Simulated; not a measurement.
Start of a relaxation, 1 AsH3 a cell, tilted, over a hollow P-Ga site (GaP, F-43m (No. 216), (1 1 1) face):

```
CELL_PARAMETERS angstrom
7.70157 0.00000 0.00000
-3.85079 6.66976 0.00000
0.00000 0.00000 26.48355
ATOMIC_POSITIONS crystal
P 0.50000 0.00000 0.30207
P 0.50000 0.50000 0.30207
P 0.00000 0.00000 0.30207
P 0.00000 0.50000 0.30207
Ga 0.16667 0.83333 0.33175
Ga 0.16667 0.33333 0.33175
Ga 0.66667 0.83333 0.33175
Ga 0.66667 0.33333 0.33175
P 0.66667 0.83333 0.42080
P 0.66667 0.33333 0.42080
P 0.16667 0.83333 0.42080
P 0.16667 0.33333 0.42080
Ga 0.33333 0.66667 0.44814
Ga 0.33333 0.16667 0.44814
Ga 0.83333 0.66667 0.44814
Ga 0.83333 0.16667 0.44814
P 0.83333 0.66667 0.54182
P 0.83333 0.16667 0.54182
P 0.33333 0.66667 0.54182
P 0.33333 0.16667 0.54182
Ga 0.50000 0.50000 0.56732
Ga 0.50000 0.00000 0.56732
Ga 0.00000 0.50000 0.56732
Ga 0.00000 0.00000 0.56732
As 0.97225 0.34565 0.66962
H 0.08298 0.52798 0.70629
H 0.90360 0.19211 0.71417
H 0.16667 0.33333 0.66096
```

Computed with DFT PBE+D3(BJ), scalar-relativistic, plane waves, PAW. Cutoff 420 eV; k points 3×3×1 on the computed 28-atom cell (Γ-centred); Gaussian smearing, width 0.05 eV; no spin polarisation. The cell repeats along c with a dipole correction in the vacuum.

Atoms 1, 2, 3, 4, 5, 6, 7, 8, 9, 10, 11, 12 (counted from 1) are held. The cell is fixed. Force threshold 0.04 eV/Å.

```csv
step,E − E_final (eV),largest force (eV/Å)
1,0.759,0.546
2,0.699,0.147
3,0.641,0.189
4,0.572,0.289
5,0.492,0.346
6,0.406,0.416
7,0.305,0.329
8,0.202,0.490
9,0.101,0.273
10,0.048,0.112
11,0.038,0.158
12,0.024,0.206
13,0.026,0.206
14,0.014,0.074
15,0.011,0.041
16,0.007,0.039
17,0.005,0.124
18,0.004,0.086
19,0.002,0.040
20,0.002,0.044
21,0.001,0.033
22,0.001,0.008
23,0.001,0.075
24,0.000,0.041
25,0.000,0.010
```

(1) What is the final structure?

The end is the local minimum or symmetric point that this start leads to. The slab is only 7.1 Å thick, so the energy isn't converged with thickness.

## Answers

(1)
```
CELL_PARAMETERS angstrom
7.70157 0.00000 0.00000
-3.85079 6.66976 0.00000
0.00000 0.00000 26.48355
ATOMIC_POSITIONS crystal
P 0.50000 0.00000 0.30207
P 0.50000 0.50000 0.30207
P 0.00000 0.00000 0.30207
P 0.00000 0.50000 0.30207
Ga 0.16667 0.83333 0.33175
Ga 0.16667 0.33333 0.33175
Ga 0.66667 0.83333 0.33175
Ga 0.66667 0.33333 0.33175
P 0.66667 0.83333 0.42080
P 0.66667 0.33333 0.42080
P 0.16667 0.83333 0.42080
P 0.16667 0.33333 0.42080
Ga 0.33416 0.66618 0.44991
Ga 0.33388 0.16782 0.44999
Ga 0.83219 0.66646 0.44945
Ga 0.83324 0.16638 0.44818
P 0.80571 0.65403 0.54148
P 0.83294 0.16584 0.54176
P 0.34675 0.65215 0.54255
P 0.34788 0.19456 0.54365
Ga 0.50577 0.50576 0.60302
Ga 0.48415 0.99085 0.55247
Ga 0.00670 0.51589 0.55638
Ga 0.00784 0.99207 0.55237
As 0.97471 0.46187 0.65856
H 0.02713 0.61820 0.70004
H 0.77514 0.30472 0.68084
H 0.09834 0.37434 0.67994
```

Cost: 1 run of about 45 core-minutes, on Intel Xeon Platinum 8488C (Sapphire Rapids) (shared hosts).